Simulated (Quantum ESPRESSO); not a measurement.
# GaGeTe (R-3m) in Quantum ESPRESSO: notebook

Runs on GaGeTe. Level: LDA. Tasks: single point.

Program: Quantum ESPRESSO 7.5. These are calculated values, not measurements. Logs are shortened: lines on timing, memory, paths and dates and some standing lists are left out, and cuts for length are marked.

### 1 The structure

It takes space group R-3m (No. 166, trigonal). Conventional cell: a = 4.072 Å, b = 4.072 Å, c = 36.015 Å, α = 90.00°, β = 90.00°, γ = 120.00°. Te (site symmetry 3m) has 3 Ga at 2.67 Å as nearest neighbours. Around Ge (site symmetry 3m) lie 1 Ga at 2.44 Å and 3 Ge at 2.48 Å. Ga (site symmetry 3m) is surrounded by 1 Ge at 2.44 Å and 3 Te at 2.67 Å.

The cell is a database's computed one.

### 2 Single point, LDA, 27.01 Å³/atom

File pw.in:

```
&CONTROL
  calculation = 'scf'
  prefix = 'pwscf'
  outdir = './tmp'
  pseudo_dir = './pseudo'
  tprnfor = .true.
  tstress = .true.
  disk_io = 'nowf'
/
&SYSTEM
  ibrav = 0
  nat = 6
  ntyp = 3
  ecutwfc = 56
  ecutrho = 448
  nbnd = 51
  occupations = 'smearing'
  smearing = 'fd'
  degauss = 0.00367493
/
&ELECTRONS
  conv_thr = 1.2d-09
  electron_maxstep = 120
  mixing_beta = 0.5
/
ATOMIC_SPECIES
Te   127.6000 te_lda_v1.uspp.F.UPF
Ge    72.6300 ge_lda_v1.4.uspp.F.UPF
Ga    69.7230 ga_lda_v1.4.uspp.F.UPF
CELL_PARAMETERS angstrom
   1.9945181786    1.1515356073   11.7598413603
  -1.9945181786    1.1515356073   11.7598413603
   0.0000000000   -2.3030712146   11.7598413603
ATOMIC_POSITIONS crystal
Te     0.8863652500    0.8863652500    0.8863652500
Te     0.1136347500    0.1136347500    0.1136347500
Ge     0.6777631300    0.6777631300    0.6777631300
Ge     0.3222368700    0.3222368700    0.3222368700
Ga     0.7454070300    0.7454070300    0.7454070300
Ga     0.2545929700    0.2545929700    0.2545929700
K_POINTS automatic
4 4 4 0 0 0
```

Potentials or basis: GBRV 1.5 LDA.

Run with:

```bash
> OMP_NUM_THREADS=1 mpirun -n 2 pw.x -nk 2 -in pw.in > pw.out
```

pw.out:

```text
This program is part of the open-source Quantum ESPRESSO suite
     for quantum simulation of materials; please cite
         "P. Giannozzi et al., J. Phys.:Condens. Matter 21 395502 (2009);
         "P. Giannozzi et al., J. Phys.:Condens. Matter 29 465901 (2017);
         "P. Giannozzi et al., J. Chem. Phys. 152 154105 (2020);
     in publications or presentations arising from this work. More details at

     Message from routine setup:
     using ibrav=0 with symmetry is DISCOURAGED, use correct ibrav instead

     K-points division:     npool     =       2
     Subspace diagonalization in iterative solution of the eigenvalue problem:
     a serial algorithm will be used

     G-vector sticks info
     --------------------
     sticks:   dense  smooth     PW     G-vecs:    dense   smooth      PW
     Sum        6015    2987    899               175265    61839   10133

     Using Slab Decomposition

     bravais-lattice index     =            0
     lattice parameter (alat)  =      22.6450  a.u.
     unit-cell volume          =    1093.6156 (a.u.)^3
     number of atoms/cell      =            6
     number of atomic types    =            3
     number of electrons       =        78.00
     number of Kohn-Sham states=           51
     kinetic-energy cutoff     =      56.0000  Ry
     charge density cutoff     =     448.0000  Ry
     scf convergence threshold =      1.2E-09
     mixing beta               =       0.5000
     number of iterations used =            8  plain     mixing
     Exchange-correlation=  SLA  PZ   NOGX NOGC
                           (   1   1   0   0   0   0   0)

     celldm(1)=  22.645039  celldm(2)=   0.000000  celldm(3)=   0.000000
     celldm(4)=   0.000000  celldm(5)=   0.000000  celldm(6)=   0.000000

     crystal axes: (cart. coord. in units of alat)
               a(1) = (   0.166442   0.096096   0.981358 )
               a(2) = (  -0.166442   0.096096   0.981358 )
               a(3) = (   0.000000  -0.192191   0.981358 )

     reciprocal axes: (cart. coord. in units 2 pi/alat)
               b(1) = (  3.004043  1.734385  0.339666 )
               b(2) = ( -3.004043  1.734385  0.339666 )
               b(3) = (  0.000000 -3.468771  0.339666 )

     PseudoPot. # 1 for Te read from file:
     te_lda_v1.uspp.F.UPF
     Pseudo is Ultrasoft + core correction, Zval =  6.0
     Generated by new atomic code, or converted to UPF format
     Using radial grid of  891 points,  5 beta functions with:
                l(1) =   0
                l(2) =   0
                l(3) =   1
                l(4) =   1
                l(5) =   2
     Q(r) pseudized with  6 coefficients,  rinner =    1.800   1.800   1.800
                                                       1.800   1.800

     PseudoPot. # 2 for Ge read from file:
     ge_lda_v1.4.uspp.F.UPF
     Pseudo is Ultrasoft + core correction, Zval = 14.0
     Generated by new atomic code, or converted to UPF format
     Using radial grid of  873 points,  6 beta functions with:
                l(1) =   0
                l(2) =   0
                l(3) =   1
                l(4) =   1
                l(5) =   2
                l(6) =   2
     Q(r) pseudized with  8 coefficients,  rinner =    1.400   1.400   1.400
                                                       1.400   1.400

     PseudoPot. # 3 for Ga read from file:
     ga_lda_v1.4.uspp.F.UPF
     Pseudo is Ultrasoft + core correction, Zval = 19.0
     Generated by new atomic code, or converted to UPF format
     Using radial grid of  871 points,  6 beta functions with:
                l(1) =   0
                l(2) =   0
                l(3) =   1
                l(4) =   1
                l(5) =   2
                l(6) =   2
     Q(r) pseudized with  8 coefficients,  rinner =    1.250   1.250   1.250
                                                       1.250   1.250

     atomic species   valence    mass     pseudopotential
     Te                6.00   127.60000     Te( 1.00)
     Ge               14.00    72.63000     Ge( 1.00)
     Ga               19.00    69.72300     Ga( 1.00)

     12 Sym. Ops., with inversion, found

   Cartesian axes

     site n.     atom                  positions (alat units)
         1        Te     tau(   1) = (   0.0000000  -0.0000000   2.6095236  )
         2        Te     tau(   2) = (   0.0000000   0.0000000   0.3345490  )
         3        Ge     tau(   3) = (   0.0000000   0.0000000   1.9953839  )
         4        Ge     tau(   4) = (   0.0000000  -0.0000000   0.9486887  )
         5        Ga     tau(   5) = (  -0.0000000   0.0000000   2.1945324  )
         6        Ga     tau(   6) = (   0.0000000  -0.0000000   0.7495402  )

     number of k points=    13  Fermi-Dirac smearing, width (Ry)=  0.0037
                       cart. coord. in units 2pi/alat
        k(    1) = (   0.0000000   0.0000000   0.0000000), wk =   0.0312500
        k(    2) = (   0.0000000  -0.8671926   0.0849164), wk =   0.1875000
        k(    3) = (   0.0000000   1.7343853  -0.1698328), wk =   0.0937500
        k(    4) = (  -0.7510109  -0.4335963   0.1698328), wk =   0.1875000
        k(    5) = (  -0.7510109   2.1679816  -0.0849164), wk =   0.3750000
        k(    6) = (  -0.7510109   1.3007890   0.0000000), wk =   0.1875000
        k(    7) = (   1.5020217   0.8671926  -0.3396655), wk =   0.0937500
        k(    8) = (   0.0000000   0.0000000   0.2547492), wk =   0.0625000
        k(    9) = (   0.0000000   2.6015779   0.0000000), wk =   0.1875000
        k(   10) = (   0.0000000   1.7343853   0.0849164), wk =   0.1875000
        k(   11) = (   2.2530326   1.3007890  -0.2547492), wk =   0.1875000
        k(   12) = (   2.2530326   0.4335963  -0.1698328), wk =   0.1875000
        k(   13) = (   0.0000000   0.0000000  -0.5094983), wk =   0.0312500

     Dense  grid:   175265 G-vectors     FFT dimensions: ( 160, 160, 160)

     Smooth grid:    61839 G-vectors     FFT dimensions: ( 108, 108, 108)

     Initial potential from superposition of free atoms

     starting charge      75.9982, renormalised to      78.0000
     Starting wfcs are   50 randomized atomic wfcs +    1 random wfcs

     Self-consistent Calculation

     iteration #  1     ecut=    56.00 Ry     beta= 0.50
     Davidson diagonalization with overlap
     ethr =  1.00E-02,  avg # of iterations =  6.2

     total energy              =   -1303.96076000 Ry
     estimated scf accuracy    <       9.58945003 Ry

     iteration #  2     ecut=    56.00 Ry     beta= 0.50
     Davidson diagonalization with overlap
     ethr =  1.00E-02,  avg # of iterations =  6.4
[... 64 lines left out ...]
     total energy              =   -1309.26888490 Ry
     estimated scf accuracy    <          6.5E-09 Ry

     iteration # 12     ecut=    56.00 Ry     beta= 0.50
     Davidson diagonalization with overlap
     ethr =  8.39E-12,  avg # of iterations =  2.0

     End of self-consistent calculation

          k = 0.0000 0.0000 0.0000 (  7685 PWs)   bands (ev):

   -87.5624 -87.5624 -87.5624 -87.5624 -87.5338 -87.5337 -17.7908 -17.7908
   -17.7194 -17.7194 -17.6750 -17.6444 -17.5361 -17.5361 -17.5080 -17.5080
    -8.4339  -8.4217  -8.4167  -8.4167  -8.4164  -8.4164  -8.3578  -8.3578
    -8.3575  -8.3575  -6.1515  -5.9361  -4.8453  -0.1092   1.3320   4.3128
     5.6514   5.6514   5.8260   5.8260   5.8546   6.3323   6.3323   7.5381
     8.2899   8.6225   9.6521   9.6521  10.6147  10.6147  11.0047  11.0047
    11.8961  11.9758  14.4177

          k = 0.0000-0.8672 0.0849 (  7712 PWs)   bands (ev):

   -87.5624 -87.5624 -87.5624 -87.5624 -87.5337 -87.5337 -17.8047 -17.7952
   -17.7172 -17.6883 -17.6826 -17.6190 -17.5689 -17.5603 -17.5002 -17.4854
    -8.4667  -8.4649  -8.4121  -8.4070  -8.4066  -8.4042  -8.3652  -8.3647
    -8.3552  -8.3549  -5.5157  -5.3332  -4.2024  -0.2390   1.2683   2.1916
     3.1008   3.2469   4.7307   4.9049   5.0240   5.5614   6.0139   8.0612
     8.4194   8.8948   9.5962  10.5609  11.1973  11.5790  11.7455  12.4824
    13.0950  13.2098  13.6742

          k = 0.0000 1.7344-0.1698 (  7732 PWs)   bands (ev):

   -87.5624 -87.5624 -87.5624 -87.5624 -87.5337 -87.5337 -17.8115 -17.7788
   -17.7433 -17.6963 -17.6628 -17.5915 -17.5781 -17.5569 -17.5217 -17.4745
    -8.5000  -8.4992  -8.4032  -8.4001  -8.3996  -8.3984  -8.3703  -8.3692
    -8.3497  -8.3494  -4.5146  -4.4428  -3.0484  -1.4853  -0.1537  -0.1020
     3.3534   3.4955   3.9974   4.1214   4.2819   4.9934   5.0823   7.8990
     8.0187   8.1561   8.7275   9.8295  10.5648  11.4256  11.7892  12.2489
    13.8170  14.3714  14.8588

          k =-0.7510-0.4336 0.1698 (  7728 PWs)   bands (ev):

   -87.5624 -87.5624 -87.5624 -87.5624 -87.5337 -87.5337 -17.8047 -17.7952
   -17.7172 -17.6883 -17.6826 -17.6190 -17.5689 -17.5603 -17.5002 -17.4854
    -8.4666  -8.4650  -8.4121  -8.4070  -8.4066  -8.4041  -8.3653  -8.3647
    -8.3552  -8.3549  -5.5080  -5.3436  -4.1984  -0.2468   1.2821   2.1618
     2.9299   3.5622   4.6870   4.9477   4.9790   5.5258   5.8128   8.1206
     8.5348   9.0047   9.8137  10.6463  10.7988  11.6227  11.6529  12.4627
    12.8485  13.1206  13.4598

          k =-0.7510 2.1680-0.0849 (  7766 PWs)   bands (ev):

   -87.5624 -87.5624 -87.5624 -87.5624 -87.5337 -87.5337 -17.8277 -17.7708
   -17.7387 -17.6723 -17.6449 -17.6256 -17.5877 -17.5591 -17.5307 -17.4583
    -8.4948  -8.4941  -8.4055  -8.4044  -8.4020  -8.3972  -8.3657  -8.3656
    -8.3551  -8.3548  -4.5632  -4.4831  -3.0997  -1.2558   0.1769   0.4475
     2.8332   2.9638   3.1173   3.3078   4.1287   4.8239   5.2062   8.5498
     8.8042   9.6364  10.2555  10.7833  11.3918  11.5210  11.9155  12.5196
    12.5752  12.8680  13.7305

          k =-0.7510 1.3008 0.0000 (  7753 PWs)   bands (ev):

   -87.5624 -87.5624 -87.5624 -87.5624 -87.5337 -87.5337 -17.8277 -17.7708
   -17.7387 -17.6723 -17.6449 -17.6256 -17.5877 -17.5591 -17.5307 -17.4583
    -8.4949  -8.4940  -8.4054  -8.4044  -8.4021  -8.3972  -8.3658  -8.3656
    -8.3551  -8.3548  -4.5730  -4.4719  -3.1010  -1.2622   0.2158   0.4139
     2.7876   3.0342   3.0891   3.4801   3.8710   4.8269   5.2710   8.6328
     8.7687   9.9714  10.3924  10.6224  10.9663  11.4333  11.8965  12.2750
    12.4772  12.8964  13.6892

          k = 1.5020 0.8672-0.3397 (  7752 PWs)   bands (ev):
[... 61 lines left out ...]
   -87.5624 -87.5624 -87.5624 -87.5624 -87.5338 -87.5337 -17.7908 -17.7908
   -17.7194 -17.7194 -17.6750 -17.6444 -17.5361 -17.5361 -17.5080 -17.5080
    -8.4340  -8.4216  -8.4166  -8.4166  -8.4164  -8.4164  -8.3578  -8.3578
    -8.3575  -8.3575  -6.0636  -6.0443  -4.8134  -0.3026   1.9190   3.3776
     5.7150   5.7150   5.7439   5.7439   6.3530   6.3530   7.0058   7.3762
     7.8770   8.5652   9.6741   9.6741  10.5261  10.5261  11.0543  11.0543
    11.4611  12.8143  13.6495

     the Fermi energy is     7.1719 ev

!    total energy              =   -1309.26888490 Ry
     estimated scf accuracy    <          1.5E-10 Ry
     smearing contrib. (-TS)   =      -0.00004154 Ry
     internal energy E=F+TS    =   -1309.26884336 Ry

     The total energy is F=E-TS. E is the sum of the following terms:
     one-electron contribution =   -1438.51397167 Ry
     hartree contribution      =     758.48722312 Ry
     xc contribution           =    -238.95487681 Ry
     ewald contribution        =    -390.28721800 Ry

     convergence has been achieved in  12 iterations

     Forces acting on atoms (cartesian axes, Ry/au):

     atom    1 type  1   force =     0.00000000    0.00000000   -0.01204188
     atom    2 type  1   force =     0.00000000   -0.00000000    0.01204188
     atom    3 type  2   force =     0.00000000    0.00000000   -0.00147978
     atom    4 type  2   force =    -0.00000000    0.00000000    0.00147978
     atom    5 type  3   force =     0.00000000   -0.00000000   -0.00468028
     atom    6 type  3   force =    -0.00000000   -0.00000000    0.00468028

     Total force =     0.018390     Total SCF correction =     0.000171

     Computing stress (Cartesian axis) and pressure

          total   stress  (Ry/bohr**3)                   (kbar)     P=       16.03
   0.00014434  -0.00000000   0.00000000           21.23       -0.00        0.00
  -0.00000000   0.00014434   0.00000000           -0.00       21.23        0.00
   0.00000000  -0.00000000   0.00003828            0.00       -0.00        5.63

=------------------------------------------------------------------------------=
   JOB DONE.
=------------------------------------------------------------------------------=
```

Run time: 7.9 min. Hardware: 2 MPI ranks of Arm Neoverse V2, shared host; peak memory 1.3 GiB.

Results:

```
Free energy            : -17813.5107 eV
Pressure               : 1.6 GPa
Largest force          : 0.310 eV/Å
Band gap on the k mesh : 0.37 eV, direct
```

Caveat: the k mesh is coarse (spacing up to 0.46 Å⁻¹), so the values aren't converged; spin-orbit coupling is left out, which moves the levels of the heavy elements.

### 3 Single point, LDA, 27.58 Å³/atom

Edit pw.in of step 2 so:

```diff
@@ -30,5 +30,5 @@
 CELL_PARAMETERS angstrom
-   1.9945181786    1.1515356073   11.7598413603
-  -1.9945181786    1.1515356073   11.7598413603
-   0.0000000000   -2.3030712146   11.7598413603
+   2.0085645440    1.1596452802   11.8426598731
+  -2.0085645440    1.1596452802   11.8426598731
+   0.0000000000   -2.3192905603   11.8426598731
 ATOMIC_POSITIONS crystal
```

Potentials or basis: GBRV 1.5 LDA.

Run with:

```bash
> OMP_NUM_THREADS=1 mpirun -n 2 pw.x -nk 2 -in pw.in > pw.out
```

It took 8.5 min on 2 MPI ranks of Arm Neoverse V2, shared host; peak memory 1.3 GiB.

Results (log left out):

| Property | Result |
| --- | --- |
| Free energy | -17813.5322 eV |
| Pressure | 0.4 GPa |
| Largest force | 0.150 eV/Å |
| Band gap on the k mesh | 0.28 eV, direct |

Caveat: the k mesh is coarse (spacing up to 0.45 Å⁻¹), so the values aren't converged; spin-orbit coupling is left out, which moves the levels of the heavy elements.

### 4 Single point, LDA, 28.16 Å³/atom

Edit pw.in of step 3 so:

```diff
@@ -30,5 +30,5 @@
 CELL_PARAMETERS angstrom
-   2.0085645440    1.1596452802   11.8426598731
-  -2.0085645440    1.1596452802   11.8426598731
-   0.0000000000   -2.3192905603   11.8426598731
+   2.0224171510    1.1676430866   11.9243359705
+  -2.0224171510    1.1676430866   11.9243359705
+   0.0000000000   -2.3352861731   11.9243359705
 ATOMIC_POSITIONS crystal
```

Run with:

```bash
> OMP_NUM_THREADS=1 mpirun -n 2 pw.x -nk 2 -in pw.in > pw.out
```

Run time: 8.5 min. Hardware: 2 MPI ranks of Arm Neoverse V2, shared host; peak memory 1.3 GiB.

It converged, with:

```yaml
Free_energy: -17813.5288 eV
Pressure: -0.7 GPa
Largest_force: 0.051 eV/Å
Band_gap_on_the_k_mesh: 0.19 eV, direct
```

Caveat: the k mesh is coarse (spacing up to 0.45 Å⁻¹), so the values aren't converged; spin-orbit coupling is left out, which moves the levels of the heavy elements.

### 5 For comparison

An earlier run on the cell as given: functional PBEsol; potentials or basis GBRV 1.5 PBEsol; cutoff 762 eV; density cutoff 6095 eV; k mesh 8 × 8 × 8; occupations fermi-dirac, width 0.05 eV; no spin polarisation.

* Pressure: -0.5 GPa
* Largest force: 0.065 eV/Å
* Band gap on the k mesh: 0.21 eV, direct
